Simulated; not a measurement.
SiRu2: start and end of a relaxation

A trial structure of SiRu2 was built thus: random cell by space group and Wyckoff sites (P-6m2, No. 187). The dimensions are guesses.

start.cif

```cif
data_structure
_symmetry_space_group_name_H-M 'P-6m2'
_symmetry_Int_Tables_number 187
_cell_length_a 3.3107
_cell_length_b 3.3107
_cell_length_c 5.1967
_cell_angle_alpha 90.000
_cell_angle_beta 90.000
_cell_angle_gamma 120.000
_cell_volume 49.33
loop_
_atom_site_label
_atom_site_type_symbol
_atom_site_symmetry_multiplicity
_atom_site_Wyckoff_symbol
_atom_site_fract_x
_atom_site_fract_y
_atom_site_fract_z
_atom_site_occupancy
Si1 Si 1 f 0.66667 0.33333 0.50000 1
Ru1 Ru 2 h 0.33333 0.66667 0.20568 1
```

Theory: DFT PBE, scalar-relativistic, plane waves, PAW. Cutoff 420 eV, Gaussian smearing, Γ-centred meshes. Cell and atoms relax first on a coarse mesh and then on a finer one. In between, the cell is made exact in the group found at 0.06 Å. In metals the finer mesh still leaves noise of several meV/atom or more. The steps can't lower the symmetry of their start. No spin polarisation in the relaxation; trial moments died out in a coarse test.

end.cif

```cif
data_structure
_symmetry_space_group_name_H-M 'P-6m2'
_symmetry_Int_Tables_number 187
_cell_length_a 2.8294
_cell_length_b 2.8294
_cell_length_c 6.1074
_cell_angle_alpha 90.000
_cell_angle_beta 90.000
_cell_angle_gamma 120.000
_cell_volume 42.34
loop_
_atom_site_label
_atom_site_type_symbol
_atom_site_symmetry_multiplicity
_atom_site_Wyckoff_symbol
_atom_site_fract_x
_atom_site_fract_y
_atom_site_fract_z
_atom_site_occupancy
Si1 Si 1 f 0.66667 0.33333 0.50000 1
Ru1 Ru 2 h 0.33333 0.66667 0.20927 1
```

The symmetry stays P-6m2 (No. 187). The volume per atom shrinks by 14.2 %, from 16.4 to 14.1 Å³. The shortest distance goes from 2.14 Å (Ru–Ru) to 2.41 Å (Si–Ru). The ratio c/a of the conventional cell changes by a factor of 1.38. The energy falls by about 0.57 eV/atom (the start's value is from the coarse mesh).

```json
{
 "Volume per atom": "14.11 Å³",
 "Density": "9.03 g/cm³",
 "Energy over the elements": "−0.02 eV/atom",
 "Gap on the 18×18×8 mesh of the 3-atom cell": "0 eV (a metal)"
}
```

Formation energies are uncorrected and refer to the elements' standard structures at the same level. The formation energy is too near zero to say whether this cell lies below the elements.

The last run used Gaussian smearing of 0.10 eV. The k mesh leaves some 4 meV/atom of noise in the energy of each metallic cell. A structure relaxed within its symmetry needn't be a true minimum. In all, the 3 runs took 81 s on 1 thread of Intel(R) Xeon(R) Platinum 8488C (Sapphire Rapids) (shared host). Another cell of SiRu2 relaxed alike, in Pnma (a Materials Project cell), lies 0.37 eV/atom lower, so this cell isn't the stable form at this level.
